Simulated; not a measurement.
Convergence of TiRu

```
CELL_PARAMETERS angstrom
3.06700 0.00000 0.00000
0.00000 3.06700 0.00000
0.00000 0.00000 3.06700
ATOMIC_POSITIONS crystal
Ti 0.50000 0.50000 0.50000
Ru 0.00000 0.00000 0.00000
```

Atom numbers follow the list: Ti1, Ru2.

The cell is COD entry 1527977, as deposited and not checked against the literature; nothing was relaxed.

All numbers below come from DFT, PBE, all-electron LAPW, scalar-relativistic.

Sampling and basis: a Γ-centred 13×13×13 k mesh, Fermi–Dirac smearing of 0.08 eV, basis error target 0.5 meV/atom, no spin polarisation. One setting is then changed at a time.

| basis error target (meV/atom) | free energy less the base's (meV/atom) | P (GPa) | cutoff chosen (eV) |
| --- | --- | --- | --- |
| 0.5 (base) | 0.0 | 3.01 | 290 |
| 3 | 0.3 | 3.01 | 239 |
| 10 | ? | 3.02 | 207 |
| 30 | ? | 3.04 | 179 |
| 0.1 | -0.1 | 3.01 | 340 |

Question: What belongs in the row "30", column "free energy less the base's (meV/atom)"?

Answer: 4.2.

Question: Fill in "free energy less the base's (meV/atom)" for the row "10".

Answer: 1.4.

Cost: 5 timed runs behind this (inputs of 2 atoms) took 6.8 to 32 s of wall time each (median 12 s), on one thread (processor not recorded). The program was a development build.
